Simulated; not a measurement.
This script for relaxations under a series of pressures of BaZrO3, space group Pm-3m with the DFT code, driven from Python holds a mistake.

Script `bazro3_compress.py`:
```python
"""Volume and enthalpy of BaZrO3 against pressure."""

from dataclasses import dataclass

import dft as az
from ase import Atoms
import numpy as np


@dataclass(frozen=True)
class Options:
    xc: str = "pbesol"
    kgrid: tuple[int, ...] = (4, 4, 4)
    smearing: str = "fixed"
    tolerance: float = 1e-09


opts = Options()

def edges_and_angles(cell):
    cell = np.asarray(cell)
    a, b, c = np.linalg.norm(cell, axis=1)
    cosines = cell[1] @ cell[2] / (b * c), cell[0] @ cell[2] / (a * c), cell[0] @ cell[1] / (a * b)
    return (a, b, c, *np.degrees(np.arccos(cosines)))

atoms = Atoms(
    ["Ba", "Zr", "O", "O", "O"],
    scaled_positions=[
        (0.0, 0.0, 0.0),
        (0.5, 0.5, 0.5),
        (0.0, 0.5, 0.5),
        (0.5, 0.0, 0.5),
        (0.5, 0.5, 0.0),
    ],
    cell=[
        (4.19134, 0.0, 0.0),
        (0.0, 4.19134, 0.0),
        (0.0, 0.0, 4.19134),
    ],
    pbc=True,
)
system = az.Crystal.from_ase(atoms)

job = (
    system.calculation()
    .functional(opts.xc)
    .basis(17 * az.Ha)
    .kpoints(*opts.kgrid)
    .occupations(opts.smearing)
    .scf(tolerance=opts.tolerance)
    .pseudopotentials("uspp")
)

# H = F + PV, with 1 GPa A^3 = 1/160.21766 eV
rows = []
for pressure in [0, 10, 20, 30, 40]:
    out = job.relax(cell=True, pressure=pressure, force_tolerance=0.005, max_steps=30).run(threads=1)
    cell = out.lattice.cell_ang
    n_atoms = len(out.lattice.sites)
    volume = abs(np.linalg.det(cell)) / n_atoms
    enthalpy = out.report["free_energy_ev"] / n_atoms + pressure * volume / 160.21766
    rows.append((pressure, volume, enthalpy, *edges_and_angles(cell)))
    print(f"{pressure} GPa done: {volume:.4f} A^3/atom")

print(" P (GPa)  V (A^3/atom)  H (eV/atom)     a       b       c")
for row in rows:
    print("{:8.1f} {:12.4f} {:14.5f} {:7.4f} {:7.4f} {:7.4f}".format(*row[:6]))
p, v = np.array([row[0] for row in rows], float), np.array([row[1] for row in rows])
print("mean bulk modulus between rows (GPa):", np.round(-np.diff(p) / np.diff(np.log(v)), 1))
```

```console
$ python bazro3_compress.py
Traceback (most recent call last):
  File "bazro3_compress.py", line 51, in <module>
    .pseudopotentials("uspp")
     ~~~~~~~~~~~~~~~~^^^^^^^^
  ...
dft.errors.InputError: .pseudopotentials('uspp'): not one of nc, nc_fr, paw, paw_fr, all_electron  [hamiltonian.pseudopotentials.kind]
```
(Library frames cut from the traceback.)

Find the fault and give the corrected script.

The fault: that kind of potential isn't served. The correction:

Script `bazro3_compress.py`:
```python
"""Volume and enthalpy of BaZrO3 against pressure."""

from dataclasses import dataclass

import dft as az
from ase import Atoms
import numpy as np


@dataclass(frozen=True)
class Options:
    xc: str = "pbesol"
    kgrid: tuple[int, ...] = (4, 4, 4)
    smearing: str = "fixed"
    tolerance: float = 1e-09


opts = Options()

def edges_and_angles(cell):
    cell = np.asarray(cell)
    a, b, c = np.linalg.norm(cell, axis=1)
    cosines = cell[1] @ cell[2] / (b * c), cell[0] @ cell[2] / (a * c), cell[0] @ cell[1] / (a * b)
    return (a, b, c, *np.degrees(np.arccos(cosines)))

atoms = Atoms(
    ["Ba", "Zr", "O", "O", "O"],
    scaled_positions=[
        (0.0, 0.0, 0.0),
        (0.5, 0.5, 0.5),
        (0.0, 0.5, 0.5),
        (0.5, 0.0, 0.5),
        (0.5, 0.5, 0.0),
    ],
    cell=[
        (4.19134, 0.0, 0.0),
        (0.0, 4.19134, 0.0),
        (0.0, 0.0, 4.19134),
    ],
    pbc=True,
)
system = az.Crystal.from_ase(atoms)

job = (
    system.calculation()
    .functional(opts.xc)
    .basis(17 * az.Ha)
    .kpoints(*opts.kgrid)
    .occupations(opts.smearing)
    .scf(tolerance=opts.tolerance)
)

# H = F + PV, with 1 GPa A^3 = 1/160.21766 eV
rows = []
for pressure in [0, 10, 20, 30, 40]:
    out = job.relax(cell=True, pressure=pressure, force_tolerance=0.005, max_steps=30).run(threads=1)
    cell = out.lattice.cell_ang
    n_atoms = len(out.lattice.sites)
    volume = abs(np.linalg.det(cell)) / n_atoms
    enthalpy = out.report["free_energy_ev"] / n_atoms + pressure * volume / 160.21766
    rows.append((pressure, volume, enthalpy, *edges_and_angles(cell)))
    print(f"{pressure} GPa done: {volume:.4f} A^3/atom")

print(" P (GPa)  V (A^3/atom)  H (eV/atom)     a       b       c")
for row in rows:
    print("{:8.1f} {:12.4f} {:14.5f} {:7.4f} {:7.4f} {:7.4f}".format(*row[:6]))
p, v = np.array([row[0] for row in rows], float), np.array([row[1] for row in rows])
print("mean bulk modulus between rows (GPa):", np.round(-np.diff(p) / np.diff(np.log(v)), 1))
```

After the fix:

```console
$ python bazro3_compress.py
DeckWarning: relax.cell: scf.convergence.dr2_threshold = 1e-9 eV is looser than the 5e-10 eV advised for a relaxation that steers and ends on the stress (1e-10 eV for each atom of the cell: 5). What an SCF threshold leaves in a stress goes as its square root, and in the free energy as the threshold itself, and one threshold admits the most on a small cell: of the crystals measured, under no hybrid functional and no lock of the moments, on runs that ended without the residual-converged pass, on [...]
0 GPa done: 14.6170 A^3/atom
10 GPa done: 13.8418 A^3/atom
20 GPa done: 13.2420 A^3/atom
30 GPa done: 12.7531 A^3/atom
40 GPa done: 12.3411 A^3/atom
 P (GPa)  V (A^3/atom)  H (eV/atom)     a       b       c
     0.0      14.6170    -2336.59993  4.1810  4.1810  4.1810
    10.0      13.8418    -2335.71300  4.1057  4.1057  4.1057
    20.0      13.2420    -2334.86847  4.0455  4.0455  4.0455
    30.0      12.7531    -2334.05770  3.9951  3.9951  3.9951
    40.0      12.3411    -2333.27489  3.9516  3.9516  3.9516
mean bulk modulus between rows (GPa): [183.5 225.7 265.8 304.6]
```
(Warnings from the package without file and line, shortened.)

Notes:
- Total energies depend on the potentials; only differences at equal settings carry meaning.
- The run is spin-unpolarised.
- At a fixed pressure a relaxation lowers the enthalpy F + PV, while F alone can rise.
- The structure is a deposited one; some such entries were measured under pressure or heat, so a shift against it needn't be the functional's error alone.
- Symmetry holds the cell in this phase, whether or not it is the stable one at each pressure.
- The whole script took 40 s on 1 thread of Arm Neoverse V2 (shared host), peak memory 0.43 GiB.
